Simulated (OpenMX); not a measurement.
SnS:

```
CELL_PARAMETERS angstrom
2.07400 -5.74000 0.00000
2.07400 5.74000 0.00000
0.00000 0.00000 4.17700
ATOMIC_POSITIONS crystal
Sn 0.12000 0.88000 0.75000
Sn 0.88000 0.12000 0.25000
S 0.34900 0.65100 0.75000
S 0.65100 0.34900 0.25000
```

Measurements of this composition are mostly on another form, of space group No. 62.

Base run:

- Program: OpenMX 3.8.5
- Functional: PBE
- Dispersion: D4
- Potentials or basis: OpenMX 2013 PBE set, Sn7.0-s3p2d2, S7.0-s2p2d1f1, grid cutoff 500 Ry
- k mesh: 5 × 5 × 5
- Occupations: fermi-dirac, width 0.05 eV
- Spin: no spin polarisation

Its results: band gap on the k mesh 0.36 eV, direct; pressure -2.8 GPa; largest force 0.199 eV/Å.

**Question.** The run is repeated on the same cell with these changes: dispersion from D4 to D3. What comes out?

**Answer.** Band gap on the k mesh 0.36 eV, direct; pressure -1.7 GPa; largest force 0.179 eV/Å.

Caveats: spin-orbit coupling is left out, which moves the levels of the heavy elements; an odd mesh through Γ misses points on the zone boundary, where band edges often lie; the cell was measured hot, at 905 K; the basis of atomic orbitals isn't converged, which shifts pressures, moduli and gaps.

Wall times with 4 atoms in the input: PBE+D4 single point, 1.8 min; PBE+D3 single point, 2 min. They ran on one thread of Arm Neoverse V2. The times give a sense of scale, and aren't a controlled comparison. The hosts were shared with other jobs.
